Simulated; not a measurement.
## InSb (Pmm2), symmetry broken, then relaxed

Theory: DFT PBE, scalar-relativistic, plane waves, PAW. The runs took a 420 eV cutoff, a Γ-centred 12×6×12 mesh and Gaussian smearing (0.15 eV). No spin polarisation. Energies are free energies at this smearing, counted from the undisturbed cell; pressure is positive in compression.

Zero of the scan (relaxed at this level; this form isn't the usual structure):

```
In Sb
1.0
     3.09102    0.00000    0.00000
     0.00000    6.23383    0.00000
     0.00000    0.00000    3.09075
In Sb
1 1
Direct
  0.00000 0.00000 0.12457
  0.00000 0.50000 0.12543
```

The atoms are displaced (Å, in the unstrained cell):

```csv
atom,ux,uy,uz
In1,0.102,-0.044,-0.306
Sb2,-0.102,0.044,0.306
```

Cell and atoms are then relaxed.

Q: Does the relaxation return to the undisturbed structure?

A: Yes (up to a choice of domain or origin): same space group and volume, and an energy -0.1 meV/atom from it. The disturbance itself cost 7.9 meV/atom. The final space group reads P4/mmm (tolerance 0.05 Å) and the volume changes by -0.40 %.

Final structure:

```
In Sb
1.0
     3.08480    0.00054   -0.00379
     0.00110    6.23526    0.00085
    -0.00379    0.00042    3.08403
In Sb
1 1
Cartesian
  0.0049 6.2353 0.3876
  3.0806 3.1183 0.3809
```

The relaxation, step by step (energy from the first step; small jumps at an unchanged geometry come where the plane waves are selected anew for the new cell):

| step | ΔE (meV/atom) | largest force component (eV/Å) | pressure (GPa) |
| --- | --- | --- | --- |
| 1 | 0.0 | 0.170 | -0.28 |
| 2 | -5.5 | 0.016 | 0.00 |
| 3 | -6.1 | 0.018 | 0.02 |
| 4 | -7.3 | 0.008 | -0.10 |
| 5 | -7.3 | 0.006 | -0.10 |
| 6 | -7.9 | 0.002 | 0.04 |
| 7 | -8.0 | 0.001 | 0.00 |
| 8 | -8.0 | 0.000 | -0.01 |
| 9 | -8.0 | 0.000 | -0.01 |

Frames along the relaxation (Å, eV/Å):

```xyz
2
Lattice="3.091 0.000 0.000 0.000 6.234 0.000 0.000 0.000 3.091" Properties=species:S:1:pos:R:3:forces:R:3 pbc="T T T" step=1
In    0.102   -0.044    0.079   -0.010    0.170    0.019
Sb   -0.102    3.161    0.694    0.010   -0.170   -0.019
2
Lattice="3.077 -0.001 -0.003 -0.003 6.178 -0.001 -0.003 0.000 3.101" Properties=species:S:1:pos:R:3:forces:R:3 pbc="T T T" step=2
In    0.088   -0.004    0.093   -0.010    0.016    0.014
Sb   -0.090    3.093    0.682    0.010   -0.016   -0.014
2
Lattice="3.082 -0.001 -0.006 -0.002 6.162 -0.001 -0.006 -0.001 3.104" Properties=species:S:1:pos:R:3:forces:R:3 pbc="T T T" step=3
In    0.066    0.003    0.118   -0.006   -0.018    0.010
Sb   -0.069    3.078    0.658    0.006    0.018   -0.010
2
Lattice="3.085 0.001 -0.009 0.002 6.210 -0.002 -0.009 -0.001 3.097" Properties=species:S:1:pos:R:3:forces:R:3 pbc="T T T" step=4
In    0.037    0.000    0.224   -0.002    0.000    0.008
Sb   -0.038    3.105    0.549    0.002    0.000   -0.008
2
Lattice="3.087 0.003 -0.010 0.005 6.275 -0.002 -0.010 -0.001 3.073" Properties=species:S:1:pos:R:3:forces:R:3 pbc="T T T" step=5
In    0.004   -0.001    0.414    0.000    0.006   -0.003
Sb   -0.004    3.138    0.353    0.000   -0.006    0.003
2
Lattice="3.085 0.001 -0.008 0.002 6.220 0.000 -0.008 0.000 3.087" Properties=species:S:1:pos:R:3:forces:R:3 pbc="T T T" step=6
In    0.016    0.000    0.328   -0.001    0.002    0.002
Sb   -0.017    3.110    0.444    0.001   -0.002   -0.002
2
Lattice="3.085 0.001 -0.006 0.002 6.231 0.001 -0.006 0.000 3.085" Properties=species:S:1:pos:R:3:forces:R:3 pbc="T T T" step=7
In    0.010    0.000    0.358   -0.001    0.000    0.001
Sb   -0.011    3.115    0.414    0.001    0.000   -0.001
2
Lattice="3.085 0.001 -0.004 0.001 6.235 0.001 -0.004 0.000 3.084" Properties=species:S:1:pos:R:3:forces:R:3 pbc="T T T" step=8
In    0.004    0.000    0.387    0.000    0.000    0.000
Sb   -0.004    3.118    0.385    0.000    0.000    0.000
2
Lattice="3.085 0.001 -0.004 0.001 6.235 0.001 -0.004 0.000 3.084" Properties=species:S:1:pos:R:3:forces:R:3 pbc="T T T" step=9
In    0.004    0.000    0.387    0.000    0.000    0.000
Sb   -0.004    3.118    0.385    0.000    0.000    0.000
```

Cost: 3 runs of about 5.9 core-minutes in all, on Intel Xeon Platinum 8488C (Sapphire Rapids) (shared hosts).